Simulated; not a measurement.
## NbTe2: phonon entropy and phonon heat capacity against temperature

Results calculated with an electronic-structure code, not measured. Harmonic vibrational free energy, entropy and heat capacity at constant volume, per atom, from the force constants of a q mesh, imaginary modes left out; plane waves with PAW datasets, Gamma-centred k mesh.

Structure of every row (space group P-3m1, No. 164):
```
CELL_PARAMETERS angstrom
3.67880 0.00000 0.00000
-1.83940 3.18590 0.00000
0.00000 0.00000 7.38690
ATOMIC_POSITIONS crystal
Nb 0.00000 0.00000 0.00000
Te 0.66667 0.33333 0.74969
Te 0.33333 0.66667 0.25031
```

Settings of every row: functional PBE; dispersion none; spin none; wave cutoff 420 eV; k mesh 12x12x8; occupations fermi dirac; smearing width 0.15 eV; pressure 0 GPa; phonon method linear response; q mesh 2x2x1.

Limits: coarse q mesh; image ties in doubt; levels loosely converged; metal sensitive to the k mesh; no spin-orbit coupling, which can matter with elements this heavy; the cell comes from a prototype or a list of computed structures and needn't be the stable phase.

| row | temperature (K) | phonon entropy (kB/atom) | phonon heat capacity (kB/atom) | phonon free energy (meV/atom) |
| --- | --- | --- | --- | --- |
| 1 | 200 | 3.727 | 2.789 | -8.7 |
| 2 | 300 | 4.883 | 2.902 | -46.1 |
| 3 | 400 | ? | ? | ? |
| 4 | 500 | 6.384 | 2.964 | -144.3 |
| 5 | 600 | 6.925 | 2.975 | -201.7 |
| 6 | 700 | 7.384 | 2.981 | -263.4 |
| 7 | 800 | 7.783 | 2.986 | -328.8 |
| 8 | 900 | 8.135 | 2.989 | -397.4 |
| 9 | 1000 | 8.45 | 2.991 | -468.9 |

Question: what phonon entropy and phonon heat capacity should row 3 give?

Worked fit of phonon entropy. Entropy rises as the heat capacity times the change of ln T, so take t = ln(T / 300 K). The shown rows have t = -0.4055, 0, 0.5108, 0.6931, 0.8473, 0.9808, 1.0986, 1.204. Least squares give phonon entropy = 4.8898 + 2.89684 × t + 0.05221 × t² kB/atom; a straight line predicts inner rows, each left out in turn, worse (root mean square 0.013 against 0.0047 kB/atom). The rows lie off it by 0.003, -0.007, 0.001, 0.002, 0.002, 0.002, 0.000, -0.003 (root mean square 0.0032 kB/atom), a smooth pattern that one more power would take up: the form is only approximate. The slope at t = 0, 2.9 kB/atom, estimates the heat capacity at 300 K. The withheld row has t = 0.2877, so the fit gives 4.8898 + 2.89684 × (0.2877) + 0.05221 × (0.2877)² = 5.728 kB/atom.

The calculation gave 5.725 kB/atom. The fit lies 0.003 kB/atom (0.064 % of the column's range) above it; its largest miss of a shown row is 0.007 kB/atom.

Worked fit of phonon heat capacity. At high temperature a harmonic heat capacity falls short of its limit by a term in 1/T², so take t = (100 K / T)². The shown rows have t = 0.25, 0.11111, 0.04, 0.02778, 0.02041, 0.01562, 0.01235, 0.01. Least squares give phonon heat capacity = 3.0001 − 0.9136 × t + 0.277 × t² kB/atom; a straight line predicts inner rows, each left out in turn, worse (root mean square 0.0016 against 0.0003 kB/atom). The rows lie off it by 0.000, 0.000, 0.000, 0.000, -0.001, 0.000, 0.000, 0.000. The constant, 3.0001 kB/atom, is to be held against the harmonic limit of 3 k_B an atom. The withheld row has t = 0.0625, so the fit gives 3.0001 − 0.9136 × (0.0625) + 0.277 × (0.0625)² = 2.944 kB/atom.

The calculation gave 2.944 kB/atom. The fit meets it to the printed digit.

The other values of row 3: phonon free energy -92 meV/atom.

The PBE phonon run behind this needed 4.8 min of wall time on one thread of AMD EPYC 9R45 (Zen 5), with a peak memory of 1.8 GiB. Launch command: `dft run input.yaml --threads 1 --pin off --max-ram 2560MiB --backend cpu --events-out ev --progress --plain --runs-dir out`. The host was shared, so the time is rough. The program was a development build.
